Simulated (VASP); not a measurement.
# Al2O3 (P-6m2) in VASP: a series of runs

The runs below take Al2O3 through single point, with LDA.

Program: VASP 6.6.1. These are calculated values, not measurements. Logs are shortened: lines on timing, memory, paths and dates and some standing lists are left out, and cuts for length are marked.

## (1) The crystal as given

Symmetry: P-6m2, No. 187, hexagonal system. The conventional cell has a = 2.884 Å, b = 2.884 Å, c = 9.337 Å, α = 90.00°, β = 90.00°, γ = 120.00°. Al (site symmetry 3m) is surrounded by 3 O at 1.80 Å. Around O (site symmetry 3m) lie 3 Al at 1.80 Å. Around O (site symmetry -6m2) lie 6 Al at 2.18 Å.

Measurements of this composition are mostly on another form, of space group No. 167.

## (2) Single point, LDA

Input file INCAR:

```
SYSTEM = Al2O3
PREC     = Accurate       ! precision mode
ENCUT    = 300            ! plane-wave cutoff, eV
EDIFF    = 1E-7           ! SCF threshold, eV
ISMEAR   = 0              ! smearing method
SIGMA    = 0.05           ! smearing width, eV
LREAL    = .FALSE.        ! projectors in reciprocal space
LASPH    = .TRUE.         ! aspherical terms in the spheres
NELM     = 100            ! most SCF steps
ALGO     = Normal         ! electronic algorithm
ISIF     = 2              ! what is computed and relaxed
LWAVE    = .FALSE.        ! write WAVECAR
LCHARG   = .FALSE.        ! write CHGCAR
GGA      = CA             ! functional
NBANDS   = 20             ! bands
ADDGRID  = .FALSE.
```

Input file KPOINTS:

```
Automatic mesh
0
G
  11 11 3
  0 0 0
```

Input file POSCAR:

```
Al2O3
1.0
    2.8843249483      0.0000000000      0.0000000000
   -1.4421624742      2.4978986780      0.0000000000
    0.0000000000      0.0000000000      9.3367544600
Al O
2 3
Direct
    0.0000000000      0.0000000000      0.8500076700
    0.0000000000      0.0000000000      0.1499923300
    0.3333333333      0.6666666667      0.7776830800
    0.6666666667      0.3333333333      0.0000000000
    0.3333333333      0.6666666667      0.2223169200
```

Potentials or basis: VASP PAW LDA potentials, release 64 (Al, O).

Launch:

```
cat potpaw_LDA.64/Al/POTCAR potpaw_LDA.64/O/POTCAR > POTCAR
mpirun -np 1 vasp_std > vasp.out
```

OUTCAR:

```text
SYSTEM = Al2O3
   PREC = Accurate
   ENCUT = 300
   EDIFF = 1E-7
   ISMEAR = 0
   LREAL = .FALSE.
   LASPH = .TRUE.
   NELM = 100
   ISIF = 2
   GGA = CA

 Found     32 irreducible k-points:

 Following reciprocal coordinates:
            Coordinates               Weight
  0.000000  0.000000  0.000000      1.000000
  0.090909 -0.000000  0.000000      6.000000
  0.181818 -0.000000  0.000000      6.000000
  0.272727  0.000000  0.000000      6.000000
  0.363636  0.000000  0.000000      6.000000
  0.454545 -0.000000  0.000000      6.000000
   k-points           NKPTS =     32   k-points in BZ     NKDIM =     32   number of bands    NBANDS=     20
   number of dos      NEDOS =    301   number of ions     NIONS =      5
   total plane-waves  NPLWV =  13824
   dimension x,y,z NGX =    16 NGY =   16 NGZ =   54
   dimension x,y,z NGXF=    32 NGYF=   32 NGZF=  108
   ions per type =               2   3
   NGX,Y,Z   is equivalent  to a cutoff of   9.22,  9.22,  9.61 a.u.
   NGXF,Y,Z  is equivalent  to a cutoff of  18.44, 18.44, 19.23 a.u.
 SYSTEM =  Al2O3
   PREC   = accura    normal or accurate (medium, high low for compatibility)
   ISTART =      0    job   : 0-new  1-cont  2-samecut
   ICHARG =      2    charge: 1-file 2-atom 10-const
   ISPIN  =      1    spin polarized calculation?
   LNONCOLLINEAR =      F non collinear calculations
   LSORBIT =      F    spin-orbit coupling
   LASPH  =      T    aspherical Exc in radial PAW
   ENCUT  =  300.0 eV  22.05 Ry    4.70 a.u.   4.07  4.07 13.19*2*pi/ulx,y,z
   NELM   =    100;   NELMIN=  2; NELMDL= -5     # of ELM steps
   EDIFF  = 0.1E-06   stopping-criterion for ELM
   LREAL  =      F    real-space projection
   EDIFFG = 0.1E-05   stopping-criterion for IOM
   NSW    =      0    number of steps for IOM
   IBRION =     -1    ionic relax: 0-MD 1-quasi-New 2-CG
   NFREE  =      0    steps in history (QN), initial steepest desc. (CG)
   ISIF   =      2    stress and relaxation
   ISYM   =      2    0-nonsym 1-usesym 2-fastsym
   POTIM  = 0.5000    time-step for ionic-motion
   TEBEG  =    0.0;   TEEND  =   0.0 temperature during run
   PSTRESS=    0.0 pullay stress
   NELECT =      24.0000    total number of electrons
   NUPDOWN=      -1.0000    fix difference up-down
   EMIN   =  10.00;   EMAX   =-10.00  energy-range for DOS
   EFERMI =   0.00;   METHOD = LEGACY
   ISMEAR =     0;   SIGMA  =   0.05  broadening in eV -4-tet -1-fermi 0-gaus
   EFERMI_NEDOS =   21; number of points for ismear=-14 and -15
   IALGO  =     38    algorithm
   IMIX   =      4    mixing-type and parameters
     AMIX     =   0.40;   BMIX     =  1.00
     AMIX_MAG =   1.60;   BMIX_MAG =  1.00
  volume/ion in A,a.u.               =      13.45        90.79
  Fermi-wavevector in a.u.,A,eV,Ry     =   1.161111  2.194181 18.343074  1.348178
  Thomas-Fermi vector in A             =   2.297686
   LORBIT       =      0    0 simple, 1 ext, 2 COOP (PROOUT), +10 PAW based schemes
   GGA     = CA    functional components
   LHFCALC =     F    Hartree Fock is set to
   AEXX    =    0.0000 exact exchange contribution
   IVDW    =     0    specifies the selected vdW correction
   LEPSILON=     F    determine dielectric tensor
   LRPA    =     F    only Hartree local field effects (RPA)
 non-spin polarized calculation
 Gauss-broadening in eV      SIGMA  =   0.05
  energy-cutoff  :      300.00
  volume of cell :       67.27
 maximum number of plane-waves:       805
   NGX =  9   NGY =  9   NGZ = 27

 number of electron      23.9999995 magnetization

 Free energy of the ion-electron system (eV)
  ---------------------------------------------------
  ext. energy  EPLUGINS =         0.00000000
  ---------------------------------------------------
  free energy    TOTEN  =       -40.56520935 eV

  energy without entropy =      -40.56520935  energy(sigma->0) =      -40.56520935

 E-fermi :   0.7745     XC(G=0):  -8.8987

 val. band max:        0.4999056026   @ k =   0.0909   0.0909   0.0000
 cond. band min:       5.2284940202   @ k =   0.0000   0.0000   0.0000
 fundamental gap:      4.7285884177
 Fermi energy:         0.7744580289

 k-point     1 :       0.0000    0.0000    0.0000
  band No.  band energies     occupation
      1     -18.0264      2.00000
      2     -16.9864      2.00000
      3     -15.7625      2.00000
      4      -4.4606      2.00000
      5      -1.6120      2.00000
      6      -0.9131      2.00000
[... 12 lines left out ...]
     19      15.2119      0.00000
     20      15.2165      0.00000

 k-point     2 :       0.0909   -0.0000    0.0000
  band No.  band energies     occupation
      1     -17.9244      2.00000
      2     -16.9101      2.00000
      3     -15.7345      2.00000
      4      -4.4211      2.00000
      5      -1.8628      2.00000
      6      -1.1811      2.00000
[... 12 lines left out ...]
     19      14.3845      0.00000
     20      15.3820      0.00000

 k-point     3 :       0.1818   -0.0000    0.0000
  band No.  band energies     occupation
      1     -17.6383      2.00000
      2     -16.6964      2.00000
      3     -15.6424      2.00000
      4      -4.3206      2.00000
      5      -2.7319      2.00000
      6      -1.9569      2.00000
[... 12 lines left out ...]
     19      13.5861      0.00000
     20      14.3880      0.00000

 k-point     4 :       0.2727    0.0000    0.0000
  band No.  band energies     occupation
      1     -17.2002      2.00000
      2     -16.3940      2.00000
      3     -15.5378      2.00000
      4      -4.4494      2.00000
      5      -3.8699      2.00000
      6      -2.7719      2.00000
[... 12 lines left out ...]
     19      13.2596      0.00000
     20      13.8992      0.00000

 k-point     5 :       0.3636    0.0000    0.0000
  band No.  band energies     occupation
      1     -16.6947      2.00000
      2     -16.0924      2.00000
      3     -15.5062      2.00000
      4      -4.9251      2.00000
      5      -4.8462      2.00000
      6      -3.4880      2.00000
[... 12 lines left out ...]
     19      13.3874      0.00000
     20      14.4431      0.00000

 k-point     6 :       0.4545   -0.0000    0.0000
  band No.  band energies     occupation
      1     -16.2847      2.00000
      2     -15.9074      2.00000
      3     -15.5779      2.00000
      4      -5.4156      2.00000
      5      -5.3016      2.00000
      6      -3.8840      2.00000
[... 12 lines left out ...]
     19      13.8698      0.00000
     20      14.4135      0.00000

 [... further k-points ...]
[... 5 lines left out ...]
  --------------------------------------------------------------------------------------
  -------------------------------------------------------------------------------------
  Total      -16.6515552    -16.6515552    -16.1702999      0.0000000     -0.0000000     -0.0000000
  in kB     -396.5979287   -396.5979287   -385.1356446      0.0000000     -0.0000000     -0.0000000
  external PRESSURE =    -392.7771673 kB  Pullay stress =       0.0000000 kB

 VOLUME and BASIS-vectors are now :
 -----------------------------------------------------------------------------
  energy-cutoff  :      300.00
  volume of cell :       67.27
      direct lattice vectors                 reciprocal lattice vectors
     2.884324948  0.000000000  0.000000000     0.346701574  0.200168247  0.000000000
    -1.442162474  2.497898678  0.000000000     0.000000000  0.400336494  0.000000000
     0.000000000  0.000000000  9.336754460     0.000000000  0.000000000  0.107103598

 POSITION                                       TOTAL-FORCE (eV/Angst)
 -----------------------------------------------------------------------------------
      0.00000      0.00000      7.93631         0.000000      0.000000     -0.145167
      0.00000      0.00000      1.40044         0.000000      0.000000      0.145167
     -0.00000      1.66527      7.26104        -0.000000     -0.000000      0.759693
      1.44216      0.83263      0.00000        -0.000000      0.000000      0.000000
     -0.00000      1.66527      2.07572         0.000000      0.000000     -0.759693
 -----------------------------------------------------------------------------------
    total drift:                               -0.000004      0.000002     -0.000000

  FREE ENERGIE OF THE ION-ELECTRON SYSTEM (eV)
  ---------------------------------------------------
  free  energy   TOTEN  =       -40.5652093499 eV

  energy  without entropy=      -40.5652093499  energy(sigma->0) =      -40.56520935
```

OSZICAR:

```text
N       E                     dE             d eps       ncg     rms          rms(c)
DAV:   1     0.752501790707E+02    0.75250E+02   -0.92077E+03  1304   0.694E+02
DAV:   2    -0.389807612200E+02   -0.11423E+03   -0.11129E+03  1548   0.206E+02
DAV:   3    -0.443343717057E+02   -0.53536E+01   -0.53358E+01  1704   0.472E+01
DAV:   4    -0.443754463080E+02   -0.41075E-01   -0.41063E-01  1600   0.441E+00
DAV:   5    -0.443759110082E+02   -0.46470E-03   -0.46469E-03  1640   0.445E-01    0.113E+01
DAV:   6    -0.408240701458E+02    0.35518E+01   -0.92684E+00  1400   0.206E+01    0.504E+00
DAV:   7    -0.406672384354E+02    0.15683E+00   -0.39485E-01  1548   0.410E+00    0.272E+00
DAV:   8    -0.405764171544E+02    0.90821E-01   -0.59944E-02  1628   0.204E+00    0.760E-01
DAV:   9    -0.405640749635E+02    0.12342E-01   -0.11590E-02  1696   0.916E-01    0.169E-01
DAV:  10    -0.405641132394E+02   -0.38276E-04   -0.27519E-03  1540   0.322E-01    0.128E-01
DAV:  11    -0.405648811975E+02   -0.76796E-03   -0.26483E-03  1536   0.491E-01    0.797E-02
DAV:  12    -0.405651127639E+02   -0.23157E-03   -0.55669E-04  1476   0.149E-01    0.550E-02
DAV:  13    -0.405652065586E+02   -0.93795E-04   -0.20793E-04  1516   0.994E-02    0.161E-02
DAV:  14    -0.405652079363E+02   -0.13778E-05   -0.15571E-05  1680   0.375E-02    0.436E-03
DAV:  15    -0.405652089743E+02   -0.10379E-05   -0.34377E-06  1532   0.124E-02    0.177E-03
DAV:  16    -0.405652093420E+02   -0.36773E-06   -0.23087E-07  1524   0.336E-03    0.631E-04
DAV:  17    -0.405652093499E+02   -0.79046E-08   -0.25270E-08  1268   0.141E-03
   1 F= -.40565209E+02 E0= -.40565209E+02  d E =-.998736E-16
```

stdout:

```text
POSCAR found type information on POSCAR AlO
 POSCAR found :  2 types and       5 ions
 scaLAPACK will be used
 LDA part: xc-table for (Slater(with rela. corr.)+CA(PZ))
 , standard interpolation
 POSCAR, INCAR and KPOINTS ok, starting setup
 FFT: planning ... GRIDC
 FFT: planning ... GRID_SOFT
 FFT: planning ... GRID
 WAVECAR not read
 entering main loop
```

Run time: 13 s. Hardware: 1 thread of Intel Xeon Platinum 8488C (Sapphire Rapids), shared host; peak memory 0.12 GiB.

The run converged, but a check on its numbers failed (symmetry, net force, bounds or a known fault of this set-up), so they aren't taken as properties of the crystal.

Caveat: the cutoff lies under the usual one of these potentials, so the numbers hold a large basis-set error; the pressure on the cell as given is tens of GPa; an odd mesh through Γ misses points on the zone boundary, where band edges often lie.

## (3) Single point, LDA

Edit INCAR of step 2 so:

```diff
@@ -2,3 +2,3 @@
 PREC     = Accurate       ! precision mode
-ENCUT    = 300            ! plane-wave cutoff, eV
+ENCUT    = 400            ! plane-wave cutoff, eV
 EDIFF    = 1E-7           ! SCF threshold, eV
```

KPOINTS is that of step 2.

POSCAR is that of step 2.

Potentials or basis: VASP PAW LDA potentials, release 64 (Al, O).

Launch:

```
cat potpaw_LDA.64/Al/POTCAR potpaw_LDA.64/O/POTCAR > POTCAR
mpirun -np 1 vasp_std > vasp.out
```

Wall time 31 s (1 thread of Intel Xeon Platinum 8488C (Sapphire Rapids), shared host); peak memory 0.15 GiB.

These settings aren't checked as converged: the numbers below hold their error.

What came out:

```yaml
Free_energy: -40.1647 eV
Largest_force: 0.488 eV/Å
Band_gap_on_the_k_mesh: 4.74 eV, indirect (least direct gap 5.00 eV)
```

Caveat: the cutoff is under 1.25 times the usual one of these potentials, so pressure, stress and relaxed cells hold a basis-set (Pulay) error; an odd mesh through Γ misses points on the zone boundary, where band edges often lie.

## (4) Single point, LDA

Edit INCAR of step 3 so:

```diff
@@ -2,3 +2,3 @@
 PREC     = Accurate       ! precision mode
-ENCUT    = 400            ! plane-wave cutoff, eV
+ENCUT    = 900            ! plane-wave cutoff, eV
 EDIFF    = 1E-7           ! SCF threshold, eV
```

Input file KPOINTS:

```
Automatic mesh
0
G
  8 8 2
  0 0 0
```

POSCAR is that of step 3.

Launch:

```
cat potpaw_LDA.64/Al/POTCAR potpaw_LDA.64/O/POTCAR > POTCAR
mpirun -np 1 vasp_std > vasp.out
```

It took 39 s on 1 thread of Intel Xeon Platinum 8488C (Sapphire Rapids), shared host; peak memory 0.22 GiB.

These settings aren't checked as converged: the numbers below hold their error.

Results:

| Quantity | Value |
| --- | --- |
| Free energy | -40.1219 eV |
| Pressure | -6.3 GPa |
| Largest force | 0.505 eV/Å |
| Band gap on the k mesh | 4.75 eV, indirect (least direct gap 5.00 eV) |

[end of part 1 of 2]
